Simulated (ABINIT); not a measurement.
The system is SmSb.

```
Sm Sb
1.0
     0.00000    3.13400    3.13400
     3.13400    0.00000    3.13400
     3.13400    3.13400    0.00000
Sm Sb
1 1
Direct
  0.50000 0.50000 0.50000
  0.00000 0.00000 0.00000
```

- Program: ABINIT 10.8.3 (patched build)
- Task: relaxation of cell and atoms
- Functional: LDA
- Potentials or basis: JTH PAW LDA v2.0
- Cutoff: 544 eV
- k mesh: 5 × 5 × 5
- Occupations: fermi-dirac, width 0.05 eV
- Spin: collinear spin, ferromagnetic start
- Starting moments: [5.0, 0.0] μB

At the start: pressure -1.1 GPa; volume 30.78 Å³/atom.

Question: Where does the relaxation end?

Answer: Over 4 steps the energy falls by 2.2 meV/atom and the volume is 30.14 Å³/atom (-2.1 %); space group Fm-3m (No. 225, to 0.05 Å); moment 5.39 μB per cell.

The path:
```csv
step,energy change (eV),largest force (eV/Å),pressure (GPa),volume (Å³)
1,0.0000,0.0000,-1.06,61.56
2,-0.0012,0.0000,-0.90,61.37
3,-0.0043,0.0000,0.02,60.25
4,-0.0043,0.0000,0.00,60.28
```

Final structure:
```cif
data_structure
_symmetry_space_group_name_H-M 'P 1'
_symmetry_Int_Tables_number 1
_cell_length_a 4.4011
_cell_length_b 4.4011
_cell_length_c 4.4011
_cell_angle_alpha 60.000
_cell_angle_beta 60.000
_cell_angle_gamma 60.000
_cell_volume 60.28
loop_
_atom_site_label
_atom_site_type_symbol
_atom_site_fract_x
_atom_site_fract_y
_atom_site_fract_z
_atom_site_occupancy
Sm1 Sm 0.50000 0.50000 0.50000 1
Sb1 Sb 0.00000 0.00000 0.00000 1
```

Caveat: the magnetic or orbital state may not be the lowest; without U or exact exchange the f levels are misplaced, which can close gaps and shift moments and volumes.

Timing: the LDA cell relaxation behind this (2 atoms in its input) needed 3.3 min of wall time on one thread of Intel Xeon 6975P-C (Granite Rapids). The command was `abinit run.abi > log 2>&1`. The host was shared with other jobs, which can slow a run.
